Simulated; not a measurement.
## Migration of Li in SnS

Method: DFT PBE, scalar-relativistic, plane waves, PAW. Run with 420 eV cutoff, 3×3×2 k-mesh, shifted by half a step, Gaussian smearing of 0.02 eV, no spin polarisation.

In a supercell of 16 host sites, interstitial Li hops to an equivalent place, moving 2.25 Å between the relaxed ends. Climbing-image nudged elastic band at fixed cell with images 0 (start) to 6 (end), the path measured over all atoms, converged to 0.05 eV/Å; the order of the saddle wasn't checked, and the small cell leaves errors of about a tenth of an eV.

A cell with an odd number of electrons and no spin polarisation is a metal by construction and may be lower with spin.

Start:

```
CELL_PARAMETERS angstrom
0.00000 -4.02226 -4.45657
0.00000 -4.02226 4.45657
-11.44744 0.00000 0.00000
ATOMIC_POSITIONS crystal
Sn 0.18294 0.56710 0.38069
Sn 0.68934 0.06066 0.38909
Sn 0.81100 0.43436 0.61213
Sn 0.31562 0.93894 0.61207
Sn 0.67415 0.58343 0.13425
Sn 0.16633 0.07593 0.13426
Sn 0.31961 0.43026 0.87310
Sn 0.90883 0.84119 0.87235
S 0.36219 0.38771 0.64645
S 0.86683 0.88314 0.64638
S 0.63722 0.61277 0.36302
S 0.13731 0.11278 0.36302
S 0.87892 0.39922 0.84988
S 0.35076 0.87088 0.84983
S 0.13225 0.61778 0.14905
S 0.62448 0.12562 0.15843
Li 0.61839 0.13128 0.95554
```

Atom 17 jumps to (-11.956, -1.007, -2.286) Å.

(1) Give the energy along the band and the structure at its top.

## Answers

(1)
```tsv
image	path (Å)	E − E(0) (eV)	Li x (Å)	Li y (Å)	Li z (Å)	force on Li (eV/Å)
0	0.00	0.000	-10.938	-3.015	-2.171	0.00
1	0.53	0.027	-11.022	-2.808	-2.068	0.06
2	1.05	0.083	-11.207	-2.440	-2.103	0.14
3	1.58	0.126	-11.447	-2.011	-2.228	0.00
4	2.10	0.083	-11.688	-1.583	-2.353	0.14
5	2.63	0.027	-11.873	-1.214	-2.388	0.06
6	3.15	0.000	-11.956	-1.007	-2.286	0.00
```

Barrier 0.13 eV. Image 3:
```
CELL_PARAMETERS angstrom
0.00000 -4.02226 -4.45657
0.00000 -4.02226 4.45657
-11.44744 0.00000 0.00000
ATOMIC_POSITIONS crystal
Sn 0.18795 0.56967 0.37816
Sn 0.69677 0.06265 0.39585
Sn 0.81205 0.43033 0.62184
Sn 0.30323 0.93735 0.60415
Sn 0.68736 0.58845 0.13075
Sn 0.10691 0.14431 0.12923
Sn 0.31264 0.41155 0.86925
Sn 0.89309 0.85569 0.87077
S 0.36022 0.37799 0.64188
S 0.85511 0.88783 0.64173
S 0.63978 0.62201 0.35812
S 0.14489 0.11217 0.35827
S 0.86124 0.40214 0.85464
S 0.33043 0.85268 0.83611
S 0.13876 0.59786 0.14536
S 0.66957 0.14732 0.16389
Li 0.50000 0.00000 0.00000
```

Cost: 1 run of about 20 core-minutes, on Intel Xeon Platinum 8488C (Sapphire Rapids) (shared hosts).